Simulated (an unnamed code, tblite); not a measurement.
BaHCl: GFN2-xTB, run from Python

These are simulated results from tblite 0.8.0, not measurements. The cell began as a measured structure and was relaxed with r2SCAN in plane waves (unnamed code). All runs are without spin polarisation.

Space group P4/nmm (No. 129), tetragonal; conventional cell a = 4.400 Å, c = 7.238 Å, 23.35 Å³ an atom. Ba is surrounded by 4 H at 2.66 Å and 5 Cl at 3.23–3.27 Å; H is surrounded by 4 Ba at 2.66 Å and 4 Cl at 3.33 Å; Cl is surrounded by 5 Ba at 3.23–3.27 Å and 4 H at 3.33 Å.

tblite solves periodic systems at the zone centre alone, so the script builds a cluster of 2×2×2 conventional cells (48 atoms), which folds in a coarse mesh of k points.

Input script:

```python
import json
from ase import Atoms
from ase.build import make_supercell
from ase.units import Bohr, GPa, Hartree
from tblite.interface import Calculator

atoms = Atoms(['Ba', 'Ba', 'H', 'H', 'Cl', 'Cl'],
              cell=[[4.40000207, 0.0, 0.0], [0.0, 4.40000207, 0.0], [0.0, 0.0, 7.23772341]],
              scaled_positions=[[0.0, 0.5, 0.207481965], [0.5, 0.0, 0.792518035], [0.0, 0.0, 0.0], [0.5, 0.5, 0.0], [0.0, 0.5, 0.653956133], [0.5, 0.0, 0.346043867]],
              pbc=True)
cluster = make_supercell(atoms, [[2, 0, 0], [0, 2, 0], [0, 0, 2]])
calc = Calculator('GFN2-xTB', cluster.numbers, cluster.positions / Bohr, lattice=cluster.cell[:] / Bohr, periodic=cluster.pbc)
calc.set('temperature', 0.02 / Hartree)
calc.set('max-iter', 150)
res = calc.singlepoint()
levels = res.get('orbital-energies') * Hartree
nv = round(res.get('orbital-occupations').sum() / 2)
cells = len(cluster) // len(atoms)
out = {'energy_per_cell': res.get('energy') * Hartree / cells, 'homo': levels[nv - 1], 'lumo': levels[nv],
       'stress': (-res.get('virial') * Hartree / cluster.get_volume() / GPa).tolist(), 'charges': res.get('charges')[:len(atoms)].tolist(), 'electrons': 2 * nv / cells}
json.dump(out, open('results.json', 'w'))
for key, value in out.items():
    print(key, value)
```

Command: `python run.py`.

What it printed:

```
------------------------------------------------------------
  cycle        total energy    energy error   density error
------------------------------------------------------------
      1     -84.58419414337  -8.4614989E+01   5.9817037E-01
      2     -89.14502645053  -4.5608323E+00   1.4790776E-01
      3     -89.72847398148  -5.8344753E-01   6.7304041E-01
      4     -89.59078808997   1.3768589E-01   7.4949048E-01
      5     -89.74969216950  -1.5890408E-01   1.0761880E-01
      6     -89.89220955382  -1.4251738E-01   5.0381568E-01
      7     -89.91402414640  -2.1814593E-02   3.3068524E-01
      8     -89.92633062099  -1.2306475E-02   2.7582916E-01
      9     -89.93591533641  -9.5847154E-03   2.5682425E-01
     10     -89.97820573298  -4.2290397E-02   1.1294756E-01
     11     -89.83346147301   1.4474426E-01   3.5235188E-01
     12     -89.90547878600  -7.2017313E-02   2.8816747E-01
     13     -89.97227295592  -6.6794170E-02   2.9265071E-01
     14     -89.96348807222   8.7848837E-03   2.5450227E-01
     15     -89.96787699875  -4.3889265E-03   2.2472163E-01
     16     -89.98359976907  -1.5722770E-02   1.5345853E-01
     17     -89.92058052703   6.3019242E-02   3.7371891E-01
     18     -89.97038783751  -4.9807310E-02   2.6412426E-01
     19     -89.99798088362  -2.7593046E-02   2.6301228E-02
     20     -89.99690781517   1.0730685E-03   4.9856070E-02
     21     -89.99806250601  -1.1546908E-03   2.1856668E-02
     22     -89.99726696345   7.9554256E-04   4.1944772E-02
     23     -89.99838959492  -1.1226315E-03   1.2285035E-02
     24     -89.99735779926   1.0317957E-03   4.8441311E-02
     25     -89.99806643791  -7.0863865E-04   2.4129677E-02
     26     -89.99799077783   7.5660079E-05   3.0467406E-02
     27     -89.99840625965  -4.1548181E-04   7.8517722E-03
     28     -89.99841927593  -1.3016281E-05   3.0831727E-03
     29     -89.99818175832   2.3751761E-04   2.0824933E-02
     30     -89.99834981016  -1.6805184E-04   1.4109279E-02
     31     -89.99844497895  -9.5168787E-05   4.6521512E-03
     32     -89.99836113121   8.3847741E-05   1.4353607E-02
     33     -89.99838934305  -2.8211840E-05   1.1320801E-02
     34     -89.99838150498   7.8380712E-06   1.1764279E-02
     35     -89.99844915670  -6.7651720E-05   5.4314165E-03
     36     -89.99846424673  -1.5090032E-05   9.9508804E-04
     37     -89.99845508145   9.1652788E-06   5.4802039E-03
     38     -89.99846715574  -1.2074290E-05   3.2228081E-03
     39     -89.99846438595   2.7697880E-06   3.8131158E-03
     40     -89.99846976343  -5.3774820E-06   2.6093380E-03
     41     -89.99847081898  -1.0555490E-06   1.4601632E-03
     42     -89.99847145376  -6.3478154E-07   1.9976877E-03
     43     -89.99847273395  -1.2801893E-06   1.4280042E-03
     44     -89.99845071244   2.2021510E-05   6.3264632E-03
     45     -89.99847149185  -2.0779407E-05   3.5778025E-04
     46     -89.99847047448   1.0173738E-06   3.2738152E-03
     47     -89.99846652768   3.9467929E-06   4.2640089E-03
     48     -89.99847495192  -8.4242372E-06   7.9923336E-04
     49     -89.99848001507  -5.0631489E-06   2.2879050E-03
     50     -89.99848099709  -9.8202480E-07   2.2479285E-03
     51     -89.99847943721   1.5598838E-06   2.6785738E-03
     52     -89.99848264419  -3.2069834E-06   1.7763284E-03
     53     -89.99848537755  -2.7333556E-06   1.5274762E-03
     54     -89.99848623725  -8.5970298E-07   1.0015640E-03
     55     -89.99848776329  -1.5260366E-06   9.6071588E-04
     56     -89.99848882996  -1.0666674E-06   1.2687713E-03
     57     -89.99849021557  -1.3856170E-06   7.2982979E-04
     58     -89.99849019304   2.2538160E-08   7.4758370E-04
     59     -89.99849078743  -5.9439738E-07   1.3063881E-04
     60     -89.99849079286  -5.4309481E-09   1.2191211E-04
     61     -89.99849079532  -2.4532056E-09   1.0908589E-04
     62     -89.99849080406  -8.7465395E-09   6.1239621E-05
     63     -89.99849080598  -1.9188064E-09   3.1212122E-05
     64     -89.99849080604  -5.3049121E-11   3.0128646E-05
     65     -89.99849079491   1.1127497E-08   1.1718991E-04
     66     -89.99849080451  -9.6051025E-09   1.2319656E-05
------------------------------------------------------------

energy_per_cell -306.12295936150974
homo -11.875338452331095
lumo -11.843750119774521
stress [[-4.4699580959845076, -1.3463598017067166e-06, 1.9119628649903298e-06], [-1.3463598018054425e-06, -4.469958095745337, -1.9117338832249406e-06], [1.91196286479666e-06, -1.9117338832089703e-06, -5.002297298956855]]
charges [0.49293982885786025, 0.49300426066995584, -0.22767727255848702, -0.22767199354116596, -0.26530141591835227, -0.265290921577905]
electrons 20.0
```

The cycle table is in hartree for the whole cluster, and the lines after it are in eV (the energy for one cell). The printed stress is in GPa and positive in compression, and the pressure is its mean diagonal.

GFN2-xTB gives a level spacing of 0.03 eV, too small to call a gap. On the same cell, plane-wave PBE (unnamed code, 6×6×4 k points and the special points) gives a gap of 3.41 eV and r2SCAN a gap of 3.79 eV; on shared hosts these took about 6.4 and 16 core-seconds on the 6-atom cell. Spin-orbit coupling, left out in all these runs, can cut or reorder the gap by tenths of an eV, up to about 1 eV with Pb or Bi. This method closes a gap that PBE finds, a failure in kind.

The same script was run on cells scaled at fixed shape and fractional coordinates:

```
volume (Å³/atom)  energy (meV/atom)  pressure (GPa, positive in compression)  gap (eV)
           20.55              -81.1                                    -4.41      0.29
           21.95              -40.8                                    -4.68      0.08
           23.35                0.0                                    -4.65      0.03
           24.75               40.0                                    -4.51      0.00
           26.16               78.6                                    -4.35      0.01
```

The minimum lies beyond the smallest of these volumes.

xTB was fitted mostly to molecules, and a small cluster samples few k points, so gaps, pressures and kinks along a curve can be far from a solid's.

Spin-orbit coupling is left out.
